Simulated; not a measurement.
Could PbSe exist in this structure?

Plane-wave DFT with scalar-relativistic PAW potentials. The crystal relaxes under PBE to Fm-3m with a = 6.218 Å, 30.05 Å³/atom. No spin polarisation.

```cif
data_structure
_symmetry_space_group_name_H-M 'Fm-3m'
_symmetry_Int_Tables_number 225
_cell_length_a 6.2179
_cell_length_b 6.2179
_cell_length_c 6.2179
_cell_angle_alpha 90.000
_cell_angle_beta 90.000
_cell_angle_gamma 90.000
_cell_volume 240.40
loop_
_atom_site_label
_atom_site_type_symbol
_atom_site_symmetry_multiplicity
_atom_site_Wyckoff_symbol
_atom_site_fract_x
_atom_site_fract_y
_atom_site_fract_z
_atom_site_occupancy
Pb1 Pb 4 a 0.00000 0.00000 0.00000 1
Se1 Se 4 b 0.50000 0.00000 0.00000 1
```

Task: Test it against the elements, against displacements at the zone centre and against strain.

Result:
- Energy over the elements: -0.565 eV/atom (PBE, standard states in the same functional, gases uncorrected)
- Optical modes at Γ: all 3 real, at 29 cm⁻¹ (PBE, without the LO-TO term)
- Least eigenvalue of the elastic tensor: 17 GPa (PBE)

It passes all three tests. So it is a local minimum against everything tried and bound against the elements. Modes at other wave vectors, other structures and decomposition into other compounds weren't tested here.

Spin–orbit coupling is left out, which can shift energies with elements as heavy as these.

Time and hardware: 5 timed runs behind this took 3.5 s to 27 min of wall time each (median 43 s), on one thread of Intel Xeon at 2.5 GHz (Skylake/Cascade Lake), where recorded. Among them: PBE cell relaxation (2 atoms), 43 s; PBE elastic-constant run (2 atoms), 74 s; PBE phonon run, 27 min. Each time covers all that its run computed. Some hosts were shared, so the times are rough. The program was a development build.
